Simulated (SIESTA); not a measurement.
The system is SnO2 (Cassiterite).

```xyz
6
Lattice="4.7380 0.0000 0.0000 0.0000 4.7380 0.0000 0.0000 0.0000 3.1865" Properties=species:S:1:pos:R:3 pbc="T T T"
Sn    2.3690    2.3690    1.5933
Sn    0.0000    0.0000    0.0000
O     3.8240    0.9140    1.5933
O     3.2830    3.2830    0.0000
O     0.9140    3.8240    1.5933
O     1.4550    1.4550    0.0000
```

Base run:

| Item | Value |
| --- | --- |
| Program | SIESTA 5.4.2 |
| Functional | PBE |
| Potentials or basis | PseudoDojo 0.4 standard (PBE files) |
| Basis | SZ (energy shift 0.003 Ry) |
| Grid cutoff | 800 Ry |
| Energy shift | 0.003 Ry |
| k mesh | 4 × 4 × 6 |
| Occupations | fermi-dirac, width 0.05 eV |
| Spin | no spin polarisation |

Its results: band gap on the k mesh 0.31 eV, direct; pressure 28.2 GPa; largest force 0.527 eV/Å.

Question: The run is repeated on the same cell with these changes: basis from SZ (energy shift 0.003 Ry) to TZDP (energy shift 0.003 Ry; two zetas on semicore shells). What comes out?

Answer: Band gap on the k mesh 1.11 eV, direct; pressure 16.0 GPa; largest force 0.311 eV/Å.

Caveats: spin-orbit coupling is left out, which moves the levels of the heavy elements; the basis of atomic orbitals isn't converged, which shifts pressures, moduli and gaps; the basis has no polarisation orbitals (some runs); the pressure on the cell as given is tens of GPa (some runs).

Cost: of two timed runs behind this (PBE single point; inputs of 6 atoms), the shorter took 28 s of wall time and the longer 6.2 min, on one thread of Arm Neoverse V1. Launch command of the longer: `siesta < SnO2.fdf > SnO2.out 2>&1`. The hosts were shared with other jobs.
